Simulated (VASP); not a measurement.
# HoAu under changes of volume

One of the cells (22.644 Å³/atom); the others are scaled copies at fixed shape and fractional positions:

```
CELL_PARAMETERS angstrom
3.56445 0.00000 0.00000
0.00000 3.56445 0.00000
0.00000 0.00000 3.56445
ATOMIC_POSITIONS crystal
Au 0.00000 0.00000 0.00000
Ho 0.50000 0.50000 0.50000
```

* Program: VASP 6.6.1
* Functional: PBE
* Potentials or basis: VASP PAW PBE potentials, release 64 (Au, Ho)
* Cutoff: 520 eV
* k mesh: 8 × 8 × 8
* Occupations: fermi-dirac, width 0.05 eV
* Spin: collinear spin, ferromagnetic start
* Starting moments: [0.0, 4.0] μB

| volume (Å³/atom) | energy over the lowest point (meV/atom) | pressure (GPa) | moment (μB per cell) |
| --- | --- | --- | --- |
| 20.868 | 106.11 | 12.6 | 3.60 |
| 21.312 | 74.55 | 10.1 | 3.60 |
| 21.756 | 49.35 | 7.9 | 3.60 |
| 22.644 | ? | ? | ? |
| 23.088 | 5.66 | 2.7 | 3.57 |
| 23.532 | 0.00 | 1.2 | 3.56 |

Q: What does the run at 22.644 Å³/atom give?

A: Energy over the lowest point 15.45 meV/atom; pressure 4.2 GPa; moment 3.58 μB per cell.

Worked out: A Birch-Murnaghan fit of order 3 (a polynomial in V^(-2/3)) to the other rows has its minimum at 24.01 Å³/atom, just outside them, with B0 = V·E''(V) = 65 GPa and B' = 4.7. It gives 15.45 meV/atom at 22.644 Å³/atom, against the run's 15.45, and -dE/dV = 4.3 GPa, against 4.2. A parabola through the other rows of the moment, of slope -0.0223 μB per Å³/atom there, gives 3.58 μB, against the run's 3.58.

Energies are extrapolated to zero smearing.

Caveats: the magnetic or orbital state may not be the lowest; without U or exact exchange the f levels are misplaced, which can close gaps and shift moments and volumes.

Timing: 6 timed runs behind this (PBE equation of state; inputs of 2 atoms) took 76 s to 1.7 min of wall time each (median 87 s), on one MPI rank of Intel Xeon Platinum 8488C (Sapphire Rapids). Launch command: `mpirun -np 1 vasp_std > vasp.out`. The hosts were shared, so the times are rough.
